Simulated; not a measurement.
**ZrO2 (100): surface energy and levels**

Aim: for ZrO2, compute energy, relaxation and work function or band edges of the (100) face.

Program: an electronic-structure code. Level of theory: DFT PBEsol, scalar-relativistic, plane waves, PAW. These are calculated values, not measurements.

### 1 The system as given

It takes space group P2_1/c (No. 14, monoclinic). Conventional cell: a = 5.128 Å, b = 5.211 Å, c = 5.295 Å, α = 90.00°, β = 99.62°, γ = 90.00°. Zr (site symmetry 1) has 7 O at 2.05 to 2.25 Å as nearest neighbours. Around O (site symmetry 1) lie 4 Zr at 2.15 to 2.25 Å. Around O (site symmetry 1) lie 3 Zr at 2.05 to 2.15 Å.

Structure file:

```
CELL_PARAMETERS angstrom
5.12814 0.00000 -0.01999
0.00000 5.21137 0.00000
-0.86478 0.00000 5.22420
ATOMIC_POSITIONS crystal
Zr 0.27718 0.04327 0.20933
Zr 0.72282 0.54327 0.29067
Zr 0.72282 0.95673 0.79067
Zr 0.27718 0.45673 0.70933
O 0.44859 0.75773 0.47969
O 0.55141 0.25773 0.02031
O 0.55141 0.24227 0.52031
O 0.44859 0.74227 0.97969
O 0.07002 0.33655 0.34126
O 0.92998 0.83655 0.15874
O 0.92998 0.66345 0.65874
O 0.07002 0.16345 0.84126
```

It is the result of an earlier relaxation at this level (volume 11.63 Å³/atom; gap on the mesh: 3.59 eV).

### 2 Band edges and mean potential of the bulk

input.yaml

```yaml
crystal:
  lattice:
    - [5.1281446676, 0.0, -0.0199873928]
    - [0.0, 5.2113658211, 0.0]
    - [-0.864777924, 0.0, 5.2241975647]
  atoms:
    - { symbol: Zr, position: [0.2771793154, 0.0432670127, 0.2093314983] }
    - { symbol: Zr, position: [0.7228206846, 0.5432670127, 0.2906685017] }
    - { symbol: Zr, position: [0.7228206846, 0.9567329873, 0.7906685017] }
    - { symbol: Zr, position: [0.2771793154, 0.4567329873, 0.7093314983] }
    - { symbol: O, position: [0.4485898586, 0.7577335578, 0.4796918494] }
    - { symbol: O, position: [0.5514101414, 0.2577335578, 0.0203081506] }
    - { symbol: O, position: [0.5514101414, 0.2422664422, 0.5203081506] }
    - { symbol: O, position: [0.4485898586, 0.7422664422, 0.9796918494] }
    - { symbol: O, position: [0.0700170386, 0.3365548544, 0.3412568771] }
    - { symbol: O, position: [0.9299829614, 0.8365548544, 0.1587431229] }
    - { symbol: O, position: [0.9299829614, 0.6634451456, 0.6587431229] }
    - { symbol: O, position: [0.0700170386, 0.1634451456, 0.8412568771] }
basis:
  ecutwfc: 420
kpoints:
  mp_grid: { grid: [6, 6, 6] }
  band_path: { path: [VBM, CBM], npoints: 2 }
hamiltonian:
  xc: pbesol
scf:
  occupations: { method: gaussian, width: 0.02 }
output:
  forces: true
  stress: true
  eigenvalues: true
```

Run with:

```console
$ dft run input.yaml --threads 4 --pin off --max-ram 10240MiB --backend cpu --events-out ev --progress --plain --runs-dir out
```

The log of the run, cut to the lines that bear on the results:

```text
[...]
SCF converged after 8 iterations
Free energy (F): -21023.088901 eV
[...]
E sigma→0 (E₀):  -21023.088901 eV
Fermi energy:    12.289986 eV
[...]
--- Forces (eV/Å), atoms counted from 1 ---
  atom   1  Zr     0.00353463    -0.00138441     0.00415850
  atom   2  Zr    -0.00353463    -0.00138441    -0.00415850
  atom   3  Zr    -0.00353463     0.00138441    -0.00415850
  atom   4  Zr     0.00353463     0.00138441     0.00415850
  atom   5  O      0.00033846     0.00010510    -0.00037061
  atom   6  O     -0.00033846     0.00010510     0.00037061
  atom   7  O     -0.00033846    -0.00010510     0.00037061
  atom   8  O      0.00033846    -0.00010510    -0.00037061
[...]
--- Stress (GPa, compression-positive) ---
        0.010155       0.000000       0.008864
        0.000000      -0.000696       0.000000
        0.008864       0.000000       0.008259
  P = ⅓ Tr σ = 0.0059 GPa (0.059 kbar)
--- Band table (eV; the first three rows and the last of 80) ---
[...]
```

Wall time 61 s (4 threads of Arm Neoverse N1, shared host); peak memory 0.88 GiB.

This run fixes the bulk's energy and where its band edges lie against its mean electrostatic potential. Its energy with the smearing taken to zero: -1751.9241 eV/atom.

### 3 The (100) slab

Miller indices refer to the conventional cell of the relaxed bulk, P2_1/c (No. 14): a = 5.128 Å, b = 5.211 Å, c = 5.295 Å, α = 90.00°, β = 99.62°, γ = 90.00°.

Cut from the relaxed bulk: a (100) slab, 14.5 Å thick as cut, with 15 Å of vacuum; its outer planes are O (top) and O (bottom).

The slab as cut. Its planes from the bottom up:

| plane | atoms per cell | height over the lowest (Å) |
| --- | --- | --- |
| 1 | O2 | 0.00 |
| 2 | Zr2 | 1.05 |
| 3 | O2 | 1.91 |
| 4 | O2 | 2.43 |
| 5 | Zr2 | 3.30 |
| 6 | O2 | 4.35 |
| 7 | O2 | 5.06 |
| 8 | Zr2 | 6.10 |
| 9 | O2 | 6.97 |
| 10 | O2 | 7.49 |
| 11 | Zr2 | 8.36 |
| 12 | O2 | 9.40 |
| 13 | O2 | 10.11 |
| 14 | Zr2 | 11.16 |
| 15 | O2 | 12.03 |
| 16 | O2 | 12.55 |
| 17 | Zr2 | 13.41 |
| 18 | O2 | 14.46 |

### 4 The slab as cut, atoms at the bulk's places

The cell repeats along c, and a dipole correction in the vacuum removes the field between the copies.

input.yaml

```yaml
crystal:
  lattice:
    - [5.2113658211, 0.0, 0.0]
    - [0.0, 5.2952885713, 0.0]
    - [0.0, 0.0, 29.4600834171]
  atoms:
    - { symbol: O, position: [0.6634451456, 0.831957331, 0.2545817639] }
    - { symbol: O, position: [0.8365548544, 0.331957331, 0.2545817639] }
    - { symbol: Zr, position: [0.9567329873, 0.9974181101, 0.2901356145] }
    - { symbol: Zr, position: [0.5432670127, 0.4974181101, 0.2901356145] }
    - { symbol: O, position: [0.2422664422, 0.7548056737, 0.3195536385] }
    - { symbol: O, position: [0.2577335578, 0.2548056737, 0.3195536385] }
    - { symbol: O, position: [0.7422664422, 0.2308339056, 0.3371999834] }
    - { symbol: O, position: [0.7577335578, 0.7308339056, 0.3371999834] }
    - { symbol: Zr, position: [0.4567329873, 0.9882214691, 0.3666180074] }
    - { symbol: Zr, position: [0.0432670127, 0.4882214691, 0.3666180074] }
    - { symbol: O, position: [0.1634451456, 0.1536822482, 0.402171858] }
    - { symbol: O, position: [0.3365548544, 0.6536822482, 0.402171858] }
    - { symbol: O, position: [0.6634451456, 0.9938371908, 0.4262049529] }
    - { symbol: O, position: [0.8365548544, 0.4938371908, 0.4262049529] }
    - { symbol: Zr, position: [0.9567329873, 0.1592979699, 0.4617588035] }
    - { symbol: Zr, position: [0.5432670127, 0.6592979699, 0.4617588035] }
    - { symbol: O, position: [0.2422664422, 0.9166855335, 0.4911768276] }
    - { symbol: O, position: [0.2577335578, 0.4166855335, 0.4911768276] }
    - { symbol: O, position: [0.7422664422, 0.3927137653, 0.5088231724] }
    - { symbol: O, position: [0.7577335578, 0.8927137653, 0.5088231724] }
    - { symbol: Zr, position: [0.4567329873, 0.1501013289, 0.5382411965] }
    - { symbol: Zr, position: [0.0432670127, 0.6501013289, 0.5382411965] }
    - { symbol: O, position: [0.1634451456, 0.315562108, 0.5737950471] }
    - { symbol: O, position: [0.3365548544, 0.815562108, 0.5737950471] }
    - { symbol: O, position: [0.6634451456, 0.1557170506, 0.597828142] }
    - { symbol: O, position: [0.8365548544, 0.6557170506, 0.597828142] }
    - { symbol: Zr, position: [0.9567329873, 0.3211778297, 0.6333819926] }
    - { symbol: Zr, position: [0.5432670127, 0.8211778297, 0.6333819926] }
    - { symbol: O, position: [0.2422664422, 0.0785653932, 0.6628000166] }
    - { symbol: O, position: [0.2577335578, 0.5785653932, 0.6628000166] }
    - { symbol: O, position: [0.7422664422, 0.5545936251, 0.6804463615] }
    - { symbol: O, position: [0.7577335578, 0.0545936251, 0.6804463615] }
    - { symbol: Zr, position: [0.4567329873, 0.3119811886, 0.7098643855] }
    - { symbol: Zr, position: [0.0432670127, 0.8119811886, 0.7098643855] }
    - { symbol: O, position: [0.1634451456, 0.4774419677, 0.7454182361] }
    - { symbol: O, position: [0.3365548544, 0.9774419677, 0.7454182361] }
basis:
  ecutwfc: 420
kpoints:
  mp_grid: { grid: [5, 5, 1] }
hamiltonian:
  xc: pbesol
scf:
  occupations: { method: gaussian, width: 0.05 }
output:
  forces: true
  stress: true
  eigenvalues: true
efield:
  axis: 3
  dipole_correction: true
```

Run with:

```console
$ dft run input.yaml --threads 4 --pin off --max-ram 10240MiB --backend cpu --events-out ev --progress --plain --runs-dir out
```

The log of the run:

```text
Warning: RAYON_NUM_THREADS=4 ignored (pool sized by the plan → 4); use --threads N
Engine: dft, aarch64-unknown-linux-gnu
Pseudopotentials: kind: paw
Pseudopotential: O, paw, valence charge 6, recommended cutoff 420 eV (normal), O.paw
Pseudopotential: Zr, paw, valence charge 12, recommended cutoff 420 eV (normal), Zr.paw
Functional definition: PBEsol
  exchange = pbesol_x
  correlation = pbesol_c
Crystal: 36 atoms, lattice volume = 812.971 Å³
Basis set: ecut = 420 eV, 15899 PW (Γ), exchange–correlation on 72×72×400 points (8 copies of the dense FFT grid, shifted against one another)
Bands: 180, of which v1, the nominal top of the filled ones, is band 144 counted from 1 (143 counted from 0)
Symmetry: 2 space group operations
k-points: 9 of 25 (time reversal used)
Non-local potential: O, projectors of the file, l = 0: 2, l = 1: 2, l = 2: 1
Non-local potential: Zr, projectors of the file, l = 0: 3, l = 1: 2, l = 2: 2, l = 3: 2
PAW form: soft (Blöchl's): semilocal exchange-correlation on the pseudo side does not see the compensation charge
PAW frozen core: O, regenerated for the run's functional, and the local potential with it (the file was generated under x = pbe(κ = 0.804, μ = 0.2195149727645171), c = pbe(β = 0.06672455060314922))
PAW frozen core: Zr, regenerated for the run's functional, and the local potential with it (the file was generated under x = pbe(κ = 0.804, μ = 0.2195149727645171), c = pbe(β = 0.06672455060314922))
PAW one-centre angular grid: O, 110 points (default); XC on 64 Gauss nodes
PAW one-centre angular grid: Zr, 590 points (default); XC on 64 Gauss nodes
Initial density: superposition of atomic densities (neutral atoms: chi_scale 0, normalization atom), corrected by the library's trained network
Initial wavefunctions: pseudopotential atomic-orbital guess
Functional: x = pbesol(κ = 0.804, μ = 0.12345679012345678), c = pbesol(β = 0.046)
SCF iter   1: F=—  HF=-63062.300150 eV  |F-HF|=—  |Δ(HF+E_count)|=         —  Δρ=1.31e-2  dr2=1.21e0  ethr=1.77e-3  p=0.000 e·Å  D=7.56e-12 V/Å  ΔV_dip=-0.00 eV  dr2_dipole=4.71e-9  V_vac-E_F(+/−)=5.29/5.29 eV  ⟨swp⟩=6.3  Hψ=6886  notcnv=0  defer=47
efield: sawtooth ramp at fractional position 0.9500 (placed from the atoms, in the widest stretch of the axis that holds none; the zero of the levels goes with the place), width 0.1000; the density the first Hamiltonian is built on has a dipole p = 0.000 e·Å; the dipole correction subtracts the counter field D = 7.56e-12 V/Å, which shifts the + side's vacuum level by -0.00 eV against the − side's; the planar-averaged density in the ramp window peaks in size at 2.3e-5 e/Å³
preconditioner: auto → Resta (q_TF=auto, 2.295 Å⁻¹)  ε∞=2.7  [insulator: Δε(μ)=2.711 eV  Ē_g=16.194 eV  σ=0.050 eV  W_gap=1.00  n_scr=156 (ndim 8)  ℏωp=21.2 eV  f_vac=0.458  D(μ)=0.00/eV (n_scr^D=0)  ε∞_Penn≈2.7  vacuum switching on, ρ_ref=1.9e-2 e/Å³]
SCF iter   2: F=—  HF=-63062.081428 eV  |F-HF|=—  |Δ(HF+E_count)|=   2.19e-1  Δρ=5.49e-3  dr2=1.96e-1  ethr=4.18e-4  p=-0.000 e·Å  D=-9.31e-6 V/Å  ΔV_dip=0.00 eV  dr2_dipole=5.82e-9  V_vac-E_F(+/−)=5.53/5.53 eV  ⟨swp⟩=2.0  Hψ=2780  notcnv=0  defer=268
SCF iter   3: F=—  HF=-63062.039153 eV  |F-HF|=—  |Δ(HF+E_count)|=   4.23e-2  Δρ=1.56e-3  dr2=1.25e-2  ethr=6.82e-5  p=-0.000 e·Å  D=-3.21e-6 V/Å  ΔV_dip=0.00 eV  dr2_dipole=3.14e-10  V_vac-E_F(+/−)=5.52/5.52 eV  ⟨swp⟩=2.1  Hψ=2272  notcnv=0  defer=268
SCF iter   4: F=—  HF=-63062.041348 eV  |F-HF|=—  |Δ(HF+E_count)|=   2.19e-3  Δρ=1.16e-3  dr2=1.30e-2  ethr=4.35e-6  p=-0.000 e·Å  D=-2.68e-7 V/Å  ΔV_dip=0.00 eV  dr2_dipole=2.23e-13  V_vac-E_F(+/−)=5.55/5.55 eV  ⟨swp⟩=3.0  Hψ=2816  notcnv=0  defer=268
SCF iter   5: F=—  HF=-63062.040129 eV  |F-HF|=—  |Δ(HF+E_count)|=   1.22e-3  Δρ=2.64e-4  dr2=3.27e-4  ethr=4.35e-6  p=0.000 e·Å  D=5.07e-7 V/Å  ΔV_dip=-0.00 eV  dr2_dipole=4.27e-11  V_vac-E_F(+/−)=5.57/5.57 eV  ⟨swp⟩=2.0  Hψ=2036  notcnv=0  defer=268
SCF iter   6: F=—  HF=-63062.040129 eV  |F-HF|=—  |Δ(HF+E_count)|=   8.00e-7  Δρ=1.11e-4  dr2=8.05e-5  ethr=1.14e-7  p=-0.000 e·Å  D=-4.29e-7 V/Å  ΔV_dip=0.00 eV  dr2_dipole=3.28e-13  V_vac-E_F(+/−)=5.57/5.57 eV  ⟨swp⟩=2.7  Hψ=2226  notcnv=0  defer=268
SCF iter   7: F=—  HF=-63062.039537 eV  |F-HF|=—  |Δ(HF+E_count)|=   5.92e-4  Δρ=5.55e-5  dr2=2.35e-5  ethr=2.79e-8  p=-0.000 e·Å  D=-8.93e-7 V/Å  ΔV_dip=0.00 eV  dr2_dipole=6.39e-11  V_vac-E_F(+/−)=5.57/5.57 eV  ⟨swp⟩=2.8  Hψ=2633  notcnv=0  defer=268
SCF iter   8: F=—  HF=-63062.039532 eV  |F-HF|=—  |Δ(HF+E_count)|=   4.36e-6  Δρ=1.80e-5  dr2=1.85e-6  ethr=8.16e-9  p=-0.000 e·Å  D=-3.51e-8 V/Å  ΔV_dip=0.00 eV  dr2_dipole=5.42e-12  V_vac-E_F(+/−)=5.57/5.57 eV  ⟨swp⟩=2.1  Hψ=2182  notcnv=0  defer=268
SCF iter   9: F=—  HF=-63062.039533 eV  |F-HF|=—  |Δ(HF+E_count)|=   2.48e-7  Δρ=7.20e-6  dr2=3.57e-7  ethr=6.44e-10  p=-0.000 e·Å  D=-8.38e-7 V/Å  ΔV_dip=0.00 eV  dr2_dipole=8.97e-11  V_vac-E_F(+/−)=5.57/5.57 eV  ⟨swp⟩=3.3  Hψ=3334  notcnv=0  defer=268
SCF iter  10: F=-63062.039533 eV  HF=-63062.039533 eV  |F-HF|=5.34e-8  |Δ(HF+E_count)|=   4.01e-8  Δρ=3.25e-6  dr2=7.93e-8  ethr=3.47e-11  p=0.000 e·Å  D=7.36e-7 V/Å  ΔV_dip=-0.00 eV  dr2_dipole=1.10e-10  V_vac-E_F(+/−)=5.57/5.57 eV  ⟨swp⟩=15.4  Hψ=8230  notcnv=0
SCF 1 converged in 10 iterations: F = -63062.039533 eV  dr2 = 7.93e-8
SCF converged after 10 iterations
Free energy (F): -63062.039533 eV
Harris-Foulkes:  -63062.039533 eV  (|F-HF|=5.34e-8)
Internal energy: -63062.039533 eV  (E = F + TS)
E sigma→0 (E₀):  -63062.039533 eV
Fermi energy:    3.961201 eV
Dipole field:    D = -0.000006 V/Å  (p = -0.000028 e·Å, saw-weighted, corrected)
Work function:   Φ+ = 5.5748 eV   Φ− = 5.5746 eV
Levels:          The Fermi level and band energies are counted from a zero that moves with the ramp; work functions are not
--- Per-component energies (eV) ---
  E_band       = -3590.317057
  E_kinetic    = 8209.226303
  E_local      = -332458.431786  (includes V_loc(G=0)·N_el)
  E_nonlocal   = 2087.420424
  E_hartree    = 162466.993923
  E_xc         = -3691.231250
  E_vxc        = -4550.015803  (∫ρ·V_xc dr)
  E_paw        = -38440.440923  (= ΣΔE_a)
  E_vpaw       = -1812.541627  (= ΣTr[D̂ρ^β])
  E_aug_tail   = 0.059254  (compensation charges beyond the density's cutoff)
  E_efield     = 0.000000  (sawtooth field / dipole correction)
  E_vefield    = 0.000000  (∫n·V_field dr)
  E_ewald      = 138761.528968
  E_core_change = 2.835555  (= ΣΔE_core)
  E_smearing   = -0.000000  (= −TS)
  E_closure    = -0.000000  (closes the sum)
  Σ components = -63062.039533   (vs F -63062.039533, Δ=0.00e0)
--- Forces (eV/Å), atoms counted from 1 ---
  atom   1  O      0.56388987    -0.53415943     1.49329883
  atom   2  O     -0.56388987    -0.53415943     1.49329883
  atom   3  Zr    -3.81908969     0.80828224    -1.27220665
  atom   4  Zr     3.81908969     0.80828224    -1.27220665
  atom   5  O     -0.05626270    -0.03551507    -0.39878791
  atom   6  O      0.05626270    -0.03551507    -0.39878791
  atom   7  O      0.04594177    -0.24921165     0.33177897
  atom   8  O     -0.04594177    -0.24921165     0.33177897
  atom   9  Zr     0.17247063     0.00903686    -0.12271975
  atom  10  Zr    -0.17247063     0.00903686    -0.12271975
  atom  11  O      0.01065152     0.00255739    -0.04642601
  atom  12  O     -0.01065152     0.00255739    -0.04642601
  atom  13  O      0.00046960    -0.00081579     0.01350930
  atom  14  O     -0.00046960    -0.00081579     0.01350930
  atom  15  Zr    -0.01152938    -0.00054098     0.00432747
  atom  16  Zr     0.01152938    -0.00054098     0.00432747
  atom  17  O     -0.00001891     0.00089276    -0.00058890
  atom  18  O      0.00001891     0.00089276    -0.00058890
  atom  19  O     -0.00001911    -0.00089261     0.00058905
  atom  20  O      0.00001911    -0.00089261     0.00058905
  atom  21  Zr    -0.01152989     0.00054120    -0.00432706
  atom  22  Zr     0.01152989     0.00054120    -0.00432706
  atom  23  O      0.00046984     0.00081534    -0.01350964
  atom  24  O     -0.00046984     0.00081534    -0.01350964
  atom  25  O      0.01065171    -0.00255743     0.04642646
  atom  26  O     -0.01065171    -0.00255743     0.04642646
  atom  27  Zr     0.17246793    -0.00903641     0.12270520
  atom  28  Zr    -0.17246793    -0.00903641     0.12270520
  atom  29  O      0.04594414     0.24921015    -0.33176546
  atom  30  O     -0.04594414     0.24921015    -0.33176546
  atom  31  O     -0.05626203     0.03551566     0.39879790
  atom  32  O      0.05626203     0.03551566     0.39879790
  atom  33  Zr    -3.81908485    -0.80828986     1.27219310
  atom  34  Zr     3.81908485    -0.80828986     1.27219310
  atom  35  O      0.56388257     0.53416632    -1.49328728
  atom  36  O     -0.56388257     0.53416632    -1.49328728
  max |Σ_I F_I| component: 1.53e-5 eV/Å
--- Stress (GPa, compression-positive) ---
       -3.243035       0.000000       0.000000
        0.000000      -3.089508       0.163952
        0.000000       0.163952      -1.436213
  P = ⅓ Tr σ = -2.5896 GPa (-25.896 kbar)
--- Band table (eV; the first three rows and the last of 9) ---
  k-point 0: bands = ["-45.7574", "-45.7466", "-45.7390", "-45.7082", "-45.6961", "-45.6940", "-45.6936", "-45.6921", "-45.6913", "-45.6872", "-45.6775", "-45.6765", "-24.4536", "-24.4210", "-24.4098", "-24.3582", "-24.3521", "-24.3362", "-24.3278", "-24.2646", "-24.1428", "-24.1159", "-24.0203", "-24.0026", "-23.9907", "-23.9840", "-23.9315", "-23.9184", "-23.9163", "-23.8908", "-23.8783", "-23.8657", "-23.8533", "-23.8428", "-23.8341", "-23.8300", "-23.7825", "-23.7819", "-23.7790", "-23.7734", "-23.7410", "-23.7365", "-23.7221", "-23.6592", "-23.6483", "-23.6469", "-23.6142", "-23.6047", "-15.8890", "-15.6161", "-15.3937", "-14.9187", "-14.8345", "-14.8162", "-14.8078", "-14.7460", "-14.7441", "-14.6861", "-14.6762", "-14.6001", "-14.2195", "-14.1149", "-14.0503", "-14.0311", "-14.0226", "-14.0092", "-13.8688", "-13.8457", "-12.5207", "-12.5197", "-12.4282", "-12.4281", "-3.4924", "-3.4108", "-3.3735", "-3.2611", "-3.1293", "-2.9973", "-2.9745", "-2.9481", "-2.8812", "-2.8761", "-2.7977", "-2.7686", "-2.7666", "-2.6925", "-2.5505", "-2.4818", "-2.2675", "-2.2580", "-1.8198", "-1.7249", "-1.7224", "-1.4774", "-1.3072", "-1.2587", "-1.1791", "-1.1685", "-1.0554", "-0.9399", "-0.8112", "-0.7452", "-0.7155", "-0.6165", "-0.5602", "-0.4863", "-0.4532", "-0.3525", "-0.2801", "-0.2195", "-0.1391", "-0.1104", "-0.0023", "0.0411", "0.0437", "0.1112", "0.1573", "0.1634", "0.2519", "0.2603", "0.4342", "0.4613", "0.4683", "0.5287", "0.6751", "0.7496", "0.7503", "0.8566", "0.9438", "1.0017", "1.0626", "1.0837", "1.0918", "1.1168", "1.4333", "1.4370", "1.5123", "1.5507", "1.7856", "1.8503", "2.0581", "2.0629", "2.5839", "2.5845", "5.2792", "5.6334", "5.6697", "5.6922", "5.7523", "5.9734", "6.1545", "6.1574", "6.1855", "6.2657", "6.3333", "6.4321", "6.5090", "6.5669", "6.5858", "6.6722", "6.7460", "6.7948", "6.9317", "6.9829", "7.0036", "7.0393", "7.1315", "7.2216", "7.2226", "7.3243", "7.3770", "7.6062", "7.8211", "7.9742", "8.0121", "8.0409", "8.0840", "8.0876", "8.2345", "8.2417"]
[... 3 lines left out ...]
```

Wall time 2.1 min (4 threads of Arm Neoverse N1, shared host); peak memory 3.2 GiB.

Read from this run: gap on the mesh 2.64 eV; ionisation potential 6.89 eV; electron affinity 4.26 eV.

Plane-averaged electrostatic potential energy of an electron across the slab, counted from the valence-band top:

z (Å), V (eV) and a bar:
```
     1.77       6.89 ##############################
     2.36       6.89 ##############################
     2.95       6.89 ##############################
     3.24       6.89 ##############################
     3.83       6.89 ##############################
     4.42       6.89 ##############################
     5.01       6.89 ##############################
     5.60       6.87 ##############################
     5.89       6.82 ##############################
     6.48       6.39 #############################
     7.07       2.50 ######################
     7.66      -3.27 ############
     8.25      -7.95 ####
     8.54      -9.74 
     9.13      -7.75 ####
     9.72      -7.13 #####
    10.31      -8.57 ##
    10.90      -9.73 
    11.19      -7.22 #####
    11.78      -2.87 #############
    12.37      -2.50 #############
    12.96      -5.13 #########
    13.55      -9.92 
    13.85      -9.59 #
    14.44      -7.04 #####
    15.02      -7.04 #####
    15.61      -9.59 #
    15.91      -9.92 
    16.50      -5.13 #########
    17.09      -2.50 #############
    17.68      -2.87 #############
    18.27      -7.22 #####
    18.56      -9.73 
    19.15      -8.57 ##
    19.74      -7.13 #####
    20.33      -7.75 ####
    20.92      -9.74 
    21.21      -7.95 ####
    21.80      -3.27 ############
    22.39       2.50 ######################
    22.98       6.39 #############################
    23.57       6.82 ##############################
    23.86       6.87 ##############################
    24.45       6.89 ##############################
    25.04       6.89 ##############################
    25.63       6.89 ##############################
    26.22       6.89 ##############################
    26.51       6.89 ##############################
    27.10       6.89 ##############################
    27.69       6.89 ##############################
```

(Continued in part 2 of 2.)
